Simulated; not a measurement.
**LiPH2O2: input and output**

Input file of the program:

```yaml
crystal:
  lattice:
    - [0.0, 5.391567, 0.0]
    - [4.74908, -2.695783, 0.0]
    - [2.081287, 0.0, -6.308368]
  atoms:
    - { symbol: Li, position: [0.2503, 0.0, 0.0] }
    - { symbol: Li, position: [0.7497, 0.0, 0.0] }
    - { symbol: P, position: [0.80832, 0.61664, 0.73192] }
    - { symbol: P, position: [0.19168, 0.38336, 0.26808] }
    - { symbol: H, position: [0.663, 0.692, 0.581] }
    - { symbol: H, position: [0.971, 0.308, 0.419] }
    - { symbol: H, position: [0.337, 0.308, 0.419] }
    - { symbol: H, position: [0.029, 0.692, 0.581] }
    - { symbol: O, position: [0.9156, 0.8312, 0.8565] }
    - { symbol: O, position: [0.0844, 0.1688, 0.1435] }
    - { symbol: O, position: [0.6438, 0.2876, 0.8444] }
    - { symbol: O, position: [0.3562, 0.7124, 0.1556] }
  symmetry: { tolerance: 0.0003 }
kpoints:
  mp_grid: { grid: [5, 5, 4], shift: [0, 0, 0] }
  band_path:
    path:
      - [0.0, 0.0, 0.0]
      - [0.67864629, -0.33932314, 0.0]
      - [0.32135371, -0.66067686, 0.0]
      - [0.0, -0.5, 0.0]
      - [0.0, 0.0, 0.0]
      - [0.0, -0.5, -0.5]
      - [0.40138475, -0.70069238, -0.5]
      - [0.59861525, -0.29930762, -0.5]
      - [0.0, 0.0, -0.5]
      - [0.0, 0.0, 0.0]
      - [0.5, -0.5, -0.5]
    npoints: 6
magnetization:
  spin_polarized: false
scf:
  occupations: { method: methfessel_paxton, width: 0.0655 }
  lower_state_search: "off"
  max_iter: 200
hamiltonian:
  pseudopotentials: { kind: paw }
  xc: lda
basis:
  ecutwfc: 420
  fft_grid_basis: typed
output:
  forces: true
  stress: true
  eigenvalues: true
  bader: true
  populations: true
  elf: true
  write_potential: true
  volumetric_format: npy
  dos:
    e_range: [-12, 8]
    de: 0.05
    projected: { site_lists: { H: [H], Li: [Li], O: [O], P: [P] } }
checkpoint:
  read: saved_state
```

The saved state is an earlier solution for the same cell, perhaps on another mesh. 

Parts of the output:

```
Pseudopotentials: kind: paw
Pseudopotential: Li, paw, valence charge 3, recommended cutoff 420 eV (normal), Li.paw
Pseudopotential: P, paw, valence charge 5, recommended cutoff 420 eV (normal), P.paw
Pseudopotential: H, paw, valence charge 1, recommended cutoff 420 eV (normal), H.paw
Pseudopotential: O, paw, valence charge 6, recommended cutoff 420 eV (normal), O.paw
Functional definition: SPW92
  exchange = slater_x
  correlation = pw_c
Crystal: 12 atoms, lattice volume = 161.526 Å³
Basis set: ecut = 420 eV, 3137 PW (Γ)
Bands: 34, of which v1, the nominal top of the filled ones, is band 22 counted from 1 (21 counted from 0)
Symmetry: 4 space group operations
Space group: C2/m (ITA 12), of the structure as read, at distance tolerance 1.6e-3 Å
k-points: 33 of 100
Initial density: read from a saved state, or passed on in memory by an earlier SCF of this step, an earlier step, the calling program or the single point that the run made first
Functional: x = slater, c = lda
Free energy (F): -4144.6405 eV
Harris-Foulkes:  -4144.6405 eV  (|F-HF|=1.40e-9)
Internal energy: -4144.6405 eV  (E = F + TS)
E sigma→0 (E₀):  -4144.6405 eV
Fermi energy:    1.6418 eV
--- Per-component energies (eV) ---
  E_band       = -445.2077
  E_kinetic    = 959.3048
  E_local      = -3259.1710  (includes V_loc(G=0)·N_el)
  E_nonlocal   = 208.5916
  E_hartree    = 1205.3284
  E_xc         = -471.7996
  E_vxc        = -572.2588  (∫ρ·V_xc dr)
  E_paw        = -1710.3214  (= ΣΔE_a)
  E_vpaw       = -192.3370  (= ΣTr[D̂ρ^β])
  E_aug_tail   = 0.0051  (compensation charges beyond the density's cutoff)
  E_ewald      = -1077.2010
  E_core_change = 0.6224  (= ΣΔE_core)
  E_smearing   =  0.0000  (= −TS)
--- Forces (eV/Å), atoms counted from 1 ---
  atom   1  Li     0.0000    -0.0021     0.0000
  atom   2  Li     0.0000     0.0021     0.0000
  atom   3  P     -0.2076     0.0000    -0.3203
  atom   4  P      0.2076     0.0000     0.3203
  atom   5  H     -0.0380    -1.5042     0.4215
  atom   6  H      0.0380    -1.5042    -0.4215
  atom   7  H      0.0380     1.5042    -0.4215
  atom   8  H     -0.0380     1.5042     0.4215
  atom   9  O      0.5245     0.0000    -0.5721
  atom  10  O     -0.5245     0.0000     0.5721
  atom  11  O     -0.2195     0.0000    -0.3802
  atom  12  O      0.2195     0.0000     0.3802
--- Stress (GPa, compression-positive) ---
       -1.6131       0.0000      -0.6570
        0.0000       3.6837       0.0000
       -0.6570       0.0000       0.3961
  P = ⅓ Tr σ = 0.8222 GPa (8.222 kbar)
--- Löwdin populations: 12 sites ---
  site symbol       q [e]
     0     Li      2.2425
     1     Li      2.2425
     2      P      3.3961
     3      P      3.3961
     4      H      1.0762
     5      H      1.0762
     6      H      1.0762
     7      H      1.0762
     8      O      6.9014
     9      O      6.9014
    10      O      6.8971
    11      O      6.8971
  spilling = 0.0187 (of n_electrons = 44.0000)
```

Origin: a database entry at a rescaled volume. Caveats: atoms or cell far from equilibrium.

Timing: the run behind this (12 atoms in its input) took 1.9 min on one thread (processor not recorded). The program was a development build.
